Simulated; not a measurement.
## Cu2O (Pn-3m), one atom moved along a line

Level of theory: DFT PBEsol, scalar-relativistic, plane waves, PAW. The runs took a 420 eV cutoff, a Γ-centred 8×8×8 mesh and Gaussian smearing (0.05 eV). No spin polarisation. Energies are free energies at this smearing, counted from the undisturbed cell; pressure is positive in compression.

Zero of the scan (relaxed at this level):

```
Cu O
1.0
     4.22235    0.00000    0.00000
     0.00000    4.22235    0.00000
     0.00000    0.00000    4.22235
Cu O
4 2
Cartesian
  1.0556 1.0556 1.0556
  1.0556 3.1668 3.1668
  3.1668 3.1668 1.0556
  3.1668 1.0556 3.1668
  0.0000 0.0000 0.0000
  2.1112 2.1112 2.1112
```

Atom 5 (O) is moved by x along the Cartesian unit vector (0.577, 0.577, 0.577); the cell and all other atoms stay fixed.

Task: Over the sampled range (-0.1000 to 0.1000), is the undisturbed cell the lowest point?

Result: Yes, every other sampled point lies higher.

Task: Which end lies higher in energy, -0.1000 or +0.1000?

Result: +0.1000: 105.7 against 77.0.

Task: Does the gap on the k-mesh survive along the scan?

Result: It is 0.56 eV at the start and stays between 0.55 and 0.56 eV.

The scan:

| x (Å) | ΔE (meV/cell) |
| --- | --- |
| -0.1000 | 77.0 |
| -0.0800 | 50.9 |
| -0.0600 | 29.5 |
| -0.0400 | 13.5 |
| -0.0200 | 3.5 |
| 0.0000 | 0.0 |
| 0.0400 | 15.3 |
| 0.0600 | 35.6 |
| 0.0800 | 65.5 |
| 0.1000 | 105.7 |

Cost: 10 runs of about 3.2 core-minutes in all, on Oxide Virtual Turin-like Processor (Zen 5) (shared hosts).